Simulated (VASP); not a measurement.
Crystal: Al2O3.

```
Al O
1.0
     2.39880    1.38495    4.46271
    -2.39880    1.38495    4.46271
     0.00000   -2.76990    4.46271
Al O
4 6
Cartesian
  0.0000 0.0000 9.2806
  0.0000 0.0000 4.1075
  0.0000 0.0000 6.6941
  0.0000 0.0000 0.0000
  -0.6910 -1.2973 5.4640
  -1.4690 -0.0502 7.9241
  0.7780 -1.2471 7.9241
  -0.7780 1.2471 5.4640
  1.4690 0.0502 5.4640
  0.6910 1.2973 7.9241
```

Measurements of this composition are mostly on another form, of space group No. 167.

```yaml
Program: VASP 6.6.1
Task: relaxation of cell and atoms
Functional: PBE
Potentials_or_basis: VASP PAW PBE potentials, release 64 (Al, O)
Cutoff: 600 eV
k_mesh: 7 × 7 × 7
Occupations: fermi-dirac, width 0.05 eV
Spin: no spin polarisation
```

At the start: pressure 7.6 GPa; volume 8.90 Å³/atom.

Q: How do energy, volume and symmetry change on relaxing?

A: Over 7 steps the energy falls by 7.0 meV/atom and the volume is 9.20 Å³/atom (+3.4 %); space group R-3 (No. 148, to 0.05 Å).

The path:
```csv
step,energy change (eV),largest force (eV/Å),pressure (GPa),volume (Å³)
1,0.0000,0.2434,7.63,88.96
2,-0.0023,0.4148,-6.37,94.53
3,-0.0676,0.1085,0.16,91.70
4,-0.0676,0.1022,0.29,91.65
5,-0.0696,0.0247,0.12,91.85
6,-0.0696,0.0271,0.13,91.86
7,-0.0698,0.0167,-0.08,91.97
```

Final structure:
```
Al O
1.0
     2.42422    1.39963    4.51762
    -2.42422    1.39963    4.51762
     0.00000   -2.79925    4.51762
Al O
4 6
Direct
  0.69347 0.69347 0.69347
  0.30653 0.30653 0.30653
  0.50000 0.50000 0.50000
  0.00000 0.00000 0.00000
  0.10779 0.39625 0.72056
  0.27944 0.89221 0.60375
  0.60375 0.27944 0.89221
  0.39625 0.72056 0.10779
  0.72056 0.10779 0.39625
  0.89221 0.60375 0.27944
```

Timing: the PBE cell relaxation behind this (10 atoms in its input) took 6.4 min of wall time on one MPI rank of Intel Xeon 6975P-C (Granite Rapids). Launch command: `mpirun -np 1 vasp_std > vasp.out`. The host was shared, so the time is rough.
